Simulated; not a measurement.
## CoCu₂SiS₄, several self-consistent solutions

```yaml
crystal:
  lattice:
    - [-5.26440, 5.26440, 10.31600]
    - [2.63220, -2.63220, 5.15800]
    - [2.63220, 2.63220, -5.15800]
  atoms:
    - { symbol: Co, position: [0.00000, 0.00000, 0.00000] }
    - { symbol: Si, position: [0.25000, 0.50000, 0.00000] }
    - { symbol: Cu, position: [0.37500, 0.25000, 0.50000] }
    - { symbol: Cu, position: [0.12500, 0.75000, 0.50000] }
    - { symbol: S, position: [0.19655, 0.39310, 0.53960] }
    - { symbol: S, position: [0.30345, 0.14650, 0.00000] }
    - { symbol: S, position: [0.42675, 0.85350, 0.46040] }
    - { symbol: S, position: [0.07325, 0.60690, 0.00000] }
    - { symbol: Co, position: [0.50000, 0.00000, 0.00000] }
    - { symbol: Si, position: [0.75000, 0.50000, 0.00000] }
    - { symbol: Cu, position: [0.87500, 0.25000, 0.50000] }
    - { symbol: Cu, position: [0.62500, 0.75000, 0.50000] }
    - { symbol: S, position: [0.69655, 0.39310, 0.53960] }
    - { symbol: S, position: [0.80345, 0.14650, 0.00000] }
    - { symbol: S, position: [0.92675, 0.85350, 0.46040] }
    - { symbol: S, position: [0.57325, 0.60690, 0.00000] }
```

Computed with plane-wave PAW DFT: PBE with U_eff = 3.3 eV on Co d (all-electron-ortho-atomic projectors), 420 eV cutoff, 3×6×6 Γ-centred mesh, fermi-dirac occupations of width 0.050 eV. The atoms are fixed and numbered as listed; spin is collinear, without spin-orbit coupling.

Different starts of the self-consistent cycle ended in different solutions. Their moments in μB:

```
state   Co1    Co9  other atoms together  size of the net moment a cell
    A  2.41   2.41                  0.60                           6.00
    B  2.40  -2.40                  0.00                           0.00
    C  0.00   0.00                  0.00                           0.00
```

Site moments are taken in small spheres that don't touch (radius about 0.4 of the atom's shortest bond), so those of the magnetic atoms read low, and they needn't add up to the net moment. State C was run without spin polarisation.

Problem. Which state has the lowest energy at zero smearing, and how far up are the others?

Solution. State B (antiparallel, compensated) is lowest; A (parallel moments) lies 1.9 meV above it, C (without moments) lies 248 meV above it, all counted an atom of the cell.

Problem. Compare the parallel order A with the antiparallel order B.

Solution. Between A and B the moments keep their size (2.41 against 2.40 μB in the mean), so the difference mostly measures the exchange between the flipped sites: the antiparallel order gains 16 meV for each Co atom. The nearest flipped pair stands 5.26 Å apart. No flipped pair shares an anion, so the coupling runs over more than one atom.

Problem. What does magnetism gain here?

Solution. 248 meV an atom of the cell, or 1983 meV for each Co atom, against state C, which has none. A run without spin would miss this and give wrong energies and forces. That state isn't the paramagnet, which keeps its moments, so this is no ordering energy, and a U raises it further by its penalty on part-filled orbitals.

The cell is that of a Crystallography Open Database entry, unchanged but doubled along one cell vector so that moments can oppose.

Caveats: only orders that fit this cell and collinear spins were tried, so the true order may need a larger cell or canted moments; atoms and cell are not relaxed, and each state would relax in its own way; the U is a value in common use, not computed for this crystal; the k mesh is coarse, so differences of a few meV are uncertain where a state is a metal; one start a pattern, so a lower state of the same pattern may exist; the atoms stand off equilibrium, with forces up to 0.5 eV/Å.
